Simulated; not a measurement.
# In₃GaN₄: a ladder of calculations

Cell of run 1: a Materials Project structure (computed, not necessarily an observed phase), atoms as given.

Space group P6_3mc (No. 186); a = 6.9715, c = 5.6681 Å, γ = 120.00°.

```
site  Wyckoff  site symmetry       x       y       z
  In       6c            .m.  0.1696  0.8304  0.4991
  Ga       2b            3m.  0.6667  0.3333  0.4994
  N9       6c            .m.  0.1770  0.8230  0.8858
 N12       2b            3m.  0.6667  0.3333  0.8461
```

One atom of each set is listed.

All runs are DFT with the program (plane waves and PAW, scalar-relativistic unless spin–orbit coupling is named, Γ-centred meshes, Fermi–Dirac smearing where given) in this cell.

Run 1: PBE, atoms as given; 420 eV, 6×6×6 k-points, smearing 0.05 eV.
Run 2: r2SCAN, atoms as given; 500 eV, 6×6×6 k-points, smearing 0.05 eV.
Run 3: PBE, atoms as given; 550 eV, 6×6×6 k-points, smearing 0.05 eV.

```json
{"run": "1", "In V_zz (η)": "3.69 (0.14)", "Ga V_zz (η)": "-0.73 (0.00)", "N9 V_zz (η)": "0.77 (0.43)", "N12 V_zz (η)": "0.90 (0.00)"}
{"run": "2", "In V_zz (η)": "?", "Ga V_zz (η)": "?", "N9 V_zz (η)": "?", "N12 V_zz (η)": "?"}
{"run": "3", "In V_zz (η)": "3.69 (0.14)", "Ga V_zz (η)": "-0.73 (0.00)", "N9 V_zz (η)": "0.77 (0.43)", "N12 V_zz (η)": "0.89 (0.00)"}
```

V_zz in 10²¹ V/m².

Task: Estimate the row of run 2.

Result: In: 3.72 (0.13); Ga: -0.73 (0.00); N9: 0.83 (0.47); N12: 0.94 (0.00). It lies nearest to run 3, from whose tensors on these sites it differs by 0.06 at most (largest principal value of the difference, on In). Taken one at a time, the functional (r2SCAN with its higher cutoff) moves the tensors on these sites by up to 0.06 (largest principal value of the change, on In), the cutoff by 0.01.

Without spin–orbit coupling (the program notes it for In) the gradients can shift by some per cent, and by up to a factor of two, as the program warns. Semilocal functionals make gaps too small and can close them, so the real compound need not be a metal. In run 2 the gap is small for the k-mesh or the smearing, and small gradients can still move by 0.1 × 10²¹ V/m² or more. In runs 1, 3 there is no gap above 0.1 eV, so the gradients can move by 10 % or more with the k-mesh.

Cost: 3 timed runs behind this (inputs of 16 atoms) took 1.8 to 2.9 min of wall time each, on one thread of Arm Neoverse V1. Launch command: `dft run input.yaml --threads 1 --pin off --max-ram 2560MiB --backend cpu --events-out ev --progress --plain --runs-dir out`. The hosts were shared with other jobs. The program was a development build.
